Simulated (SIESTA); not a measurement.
CuPd under changes of volume

One of the cells (13.676 Å³/atom); the others are scaled copies at fixed shape and fractional positions:

```
CELL_PARAMETERS angstrom
1.36355 0.78724 4.24690
-1.36355 0.78724 4.24690
0.00000 -1.57449 4.24690
ATOMIC_POSITIONS crystal
Pd 0.50000 0.50000 0.50000
Cu 0.00000 0.00000 0.00000
```

The cell comes from a database or a generator and needn't be the stable form of this composition.

```yaml
Program: SIESTA 5.4.2
Functional: PBEsol
Potentials_or_basis: PseudoDojo 0.4 standard (PBEsol files)
Basis: DZP (energy shift 0.003 Ry; two zetas on semicore shells)
Grid_cutoff: 800 Ry
Energy_shift: 0.003 Ry
k_mesh: 11 × 11 × 11
Occupations: fermi-dirac, width 0.05 eV
Spin: no spin polarisation
```

```csv
volume (Å³/atom),energy over the lowest point (meV/atom),pressure (GPa)
12.604,?,?
12.872,3.67,4.4
13.140,0.00,0.1
13.676,11.65,-6.4
13.945,24.90,-9.3
14.213,42.69,-11.8
```

Question: What does the run at 12.604 Å³/atom give?

Answer: Energy over the lowest point 14.70 meV/atom; pressure 8.9 GPa.

Worked out: A Birch-Murnaghan fit of order 3 (a polynomial in V^(-2/3)) to the other rows has its minimum at 13.15 Å³/atom with B0 = V·E''(V) = 190 GPa and B' = 6.1 at fixed shape and positions, which overstates the stiffness. It gives 14.78 meV/atom at 12.604 Å³/atom, against the run's 14.70, and -dE/dV = 9.1 GPa, against 8.9.

Energies are extrapolated to zero smearing.

Caveats: short orbitals over semicore shells can move pressures by several GPa; the basis of atomic orbitals isn't converged, which shifts pressures, moduli and gaps.

Timing: 6 timed runs behind this (PBEsol single point; inputs of 2 atoms) needed 6.9 to 8.4 min of wall time each (median 7.7 min), on one thread of Arm Neoverse N1. Launch command of the longest: `siesta CuPd.fdf > CuPd.out 2>&1`. The hosts were shared with other jobs, which can slow a run.
